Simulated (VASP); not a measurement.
# InP: RPA energy

InP, F-43m (no. 216), 2 atoms in the cell. PBE, RPA; PAW potentials In_d_GW, P_GW (PBE set).

Procedure: all-in-one.

## Input

INCAR.step1:
```
SYSTEM = InP
ISMEAR = 0 ; SIGMA = 0.05
EDIFF = 1E-8 ; PREC = Accurate
LASPH = .True. ; LREAL = .False.
LCHARG = .False. ; ENCUT = 350
GGA = PE ; LWAVE = .True.
ALGO = Normal
```

INCAR.step2:
```
SYSTEM = InP
ISMEAR = 0 ; SIGMA = 0.05
EDIFF = 1E-8 ; PREC = Accurate
LASPH = .True. ; LREAL = .False.
LCHARG = .False. ; ENCUT = 350
GGA = PE ; ALGO = G0W0R
NOMEGA = 12 ; LOPTICS = .True.
LWAVE = .False. ; LFOCKSTD = .True.
MAXMEM = 3000 ; LSINGLES = .True.
NATURALO = 2
```

KPOINTS:
```
k-points
0
Gamma
  2 2 2
```

POSCAR:
```
InP
1.0
    0.0000000000      2.9305000000      2.9305000000
    2.9305000000      0.0000000000      2.9305000000
    2.9305000000      2.9305000000      0.0000000000
In P
1 1
Direct
    0.0000000000      0.0000000000      0.0000000000
    0.7500000000      0.7500000000      0.7500000000
```

Commands (each step's output is kept before the next begins):
```
cat potpaw_PBE.64/In_d_GW/POTCAR potpaw_PBE.64/P_GW/POTCAR > POTCAR
cp INCAR.step1 INCAR
mpirun -np 4 vasp_std > vasp.out
cp INCAR.step2 INCAR
mpirun -np 4 vasp_std > vasp.out
```

## Result

- RPA correlation energy, extrapolated (eV): -34.939
- Correlation energy at the largest cutoff (eV): -33.283
- Total energy with exact exchange and no correlation (eV): -15.438
- Total energy in the RPA (eV): -50.377
- Singles (eV): -0.446
- Renormalised singles (eV): -0.447
- GW singles (eV): -0.399

Correlation energy against the response cutoff (eV per cell); the program extrapolates from these:

| ENCUTGW (eV) | Correlation energy |
|---|---|
| 233.3 | -33.28 |
| 222.2 | -33.17 |
| 211.6 | -33.04 |
| 201.6 | -32.89 |
| 192 | -32.74 |
| 182.8 | -32.58 |
| 174.1 | -32.39 |
| 165.8 | -32.17 |

The starting orbitals have a gap of 0.60 eV on the mesh.

Limits: The cell's absolute correlation energy isn't converged; only differences at like settings carry meaning.

VASP 6.6.1 took 137 s on 4 cores (Intel Xeon Platinum 8488C (Sapphire Rapids)), a shared host.
